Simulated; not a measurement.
## ZnCdSeS: do energies and stresses tell the same story?

Method: DFT PBE, scalar-relativistic, plane waves, PAW.

Settings: cutoff 420 eV, Γ-centred mesh 12×12×6 on the computed 4-atom cell, Gaussian smearing of 0.02 eV; no spin polarisation.

Relaxed cell: P3m1, a = 4.089 Å, b = 4.089 Å, c = 6.830 Å, α = 90.00°, β = 90.00°, γ = 120.00°, 4 atoms in the primitive cell. Whether it is the stable form of this composition wasn't checked.

Energies at zero smearing and pressures from the stress tensor, at volumes with shape and atoms relaxed:
| V (Å³/atom) | E − E(first) (meV/atom) | P (GPa) |
| --- | --- | --- |
| 22.497 | 0.00 | 6.00 |
| 23.239 | -22.25 | 3.67 |
| 23.981 | -34.53 | 1.69 |
| 24.722 | -38.35 | 0.00 |
| 25.464 | -34.95 | -1.43 |
| 26.206 | -25.41 | -2.66 |

Task: Check P = −dE/dV between neighbouring volumes, and get the bulk modulus from the pressures alone.

Result: With 1 eV/Å³ = 160.2 GPa:
```json
{"middle V (Å³/atom)": "22.868", "−ΔE/ΔV (GPa)": "4.806", "mean P (GPa)": "4.838"}
{"middle V (Å³/atom)": "23.610", "−ΔE/ΔV (GPa)": "2.654", "mean P (GPa)": "2.682"}
{"middle V (Å³/atom)": "24.351", "−ΔE/ΔV (GPa)": "0.824", "mean P (GPa)": "0.847"}
{"middle V (Å³/atom)": "25.093", "−ΔE/ΔV (GPa)": "-0.735", "mean P (GPa)": "-0.716"}
{"middle V (Å³/atom)": "25.835", "−ΔE/ΔV (GPa)": "-2.061", "mean P (GPa)": "-2.046"}
```

The two differ by 0.03 GPa at most. The mean of two end pressures misses the average over a step by about ΔV² P″/12, up to 0.03 GPa here; with that taken off 0.00 GPa remains. Around V = 24.722 Å³/atom, the two neighbours give B = −V ΔP/ΔV = 24.722 × 3.13 / 1.483 = 52.1 GPa, against B0 = 51.8 GPa from the Birch–Murnaghan fit of the energies.

1 further run of this set didn't finish or converge.

Wall time of the runs with 4 atoms in the input, where recorded: PBE fixed-volume relaxation (5 runs), 3.6 to 4.3 min each; PBE cell relaxation, 4.5 min; PBE single point, 4.9 min. They ran on one thread of Arm Neoverse N1. Launch command: `dft run input.yaml --threads 1 --pin off --max-ram 2560MiB --backend cpu --events-out ev --progress --plain --runs-dir out`. The times give a sense of scale, and aren't a controlled comparison. The hosts were shared with other jobs. The program was a development build.
